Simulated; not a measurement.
Below is the output of a Python script on the program through its Python package that makes a single point from an input typed as a dict of LuPd3, space group Pm-3m. Write a script that gives it. Level of theory: PBEsol, PAW, cutoff 470 eV, 6×6×6 k-points, Fermi-Dirac smearing of 0.05 eV.

```yaml
crystal:
  lattice:
    - [4.02900, 0.00000, 0.00000]
    - [0.00000, 4.02900, 0.00000]
    - [0.00000, 0.00000, 4.02900]
  atoms:
    - { symbol: Lu, position: [0.00000, 0.00000, 0.00000] }
    - { symbol: Pd, position: [0.00000, 0.50000, 0.50000] }
    - { symbol: Pd, position: [0.50000, 0.00000, 0.50000] }
    - { symbol: Pd, position: [0.50000, 0.50000, 0.00000] }
```

Output of `python lupd3_deck.py`:
```text
F = E - TS               -35334.96607 eV
E                        -35334.93859 eV
Harris-Foulkes           -35334.96607 eV
Fermi level                  19.30326 eV
forces (eV/A)
  Lu   -0.0000   -0.0000    0.0000
  Pd    0.0000    0.0000    0.0000
  Pd   -0.0000   -0.0000    0.0000
  Pd   -0.0000   -0.0000    0.0000
{'e_kinetic': 1968.087, 'e_hartree': 4635.96, 'e_xc': -723.029, 'e_local': -11213.867, 'e_nonlocal': 1239.047}
```

One script that gives this output:

`lupd3_deck.py`
```python
"""LuPd3 from an input typed as a mapping."""

import dft as az


def main() -> None:
    settings = {
        "crystal": {
            "lattice": [[4.029, 0.0, 0.0], [0.0, 4.029, 0.0], [0.0, 0.0, 4.029]],
            "atoms": [
                {"symbol": "Lu", "position": [0.0, 0.0, 0.0]},
                {"symbol": "Pd", "position": [0.0, 0.5, 0.5]},
                {"symbol": "Pd", "position": [0.5, 0.0, 0.5]},
                {"symbol": "Pd", "position": [0.5, 0.5, 0.0]},
            ],
        },
        "kpoints": {"mp_grid": {"grid": [6, 6, 6]}},
        "hamiltonian": {"xc": "pbesol"},
        "scf": {"occupations": {"method": "fermi_dirac", "width": 0.05}},
        "basis": {"ecutwfc": 470},
        "output": {"forces": True},
    }

    outcome = az.Session.from_dict(settings).plan().execute()
    r = outcome.report

    print("%-22s %14.5f eV" % ("F = E - TS", r["free_energy_ev"]))
    print("%-22s %14.5f eV" % ("E", r["internal_energy_ev"]))
    print("%-22s %14.5f eV" % ("Harris-Foulkes", r["harris_foulkes_ev"]))
    print("%-22s %14.5f eV" % ("Fermi level", r["fermi_energy_ev"]))

    # forces, one row an atom
    print("forces (eV/A)")
    for site, force in zip(outcome.lattice.sites, r["forces_ev_ang"]):
        print(f"  {site.symbol:2s} {force[0]:9.4f} {force[1]:9.4f} {force[2]:9.4f}")

    terms = r["components"]
    print({name: round(terms[name], 3) for name in ("e_kinetic", "e_hartree", "e_xc", "e_local", "e_nonlocal")})


if __name__ == "__main__":
    main()
```

Caveats:
- Total energies depend on the potentials; only differences at equal settings carry meaning. A total without «per atom» is that of the cell as typed.
- No spin polarisation was allowed.
- The energy terms are those on the plane-wave grid, with the one-centre PAW part apart; the terms shown are only some of the summands, so they needn't add up to F.
- For a metal this k-point mesh is coarse: on a finer one energies can move by several to tens of meV an atom and pressures by half a GPa or more, differences at one mesh by less.
- Only differences from the Fermi energy are physical; the zero of the scale is a convention.
- The starting cell is as deposited in a crystallographic database; the results hold for this polymorph, which needn't be the stable one.
- Wall time of the script: 3.3 s on 1 thread of Intel(R) Xeon(R) Platinum 8488C (Sapphire Rapids), on a shared host, peak memory 0.45 GiB.

(Lines on the test bed's own set-up are left out of the output.)
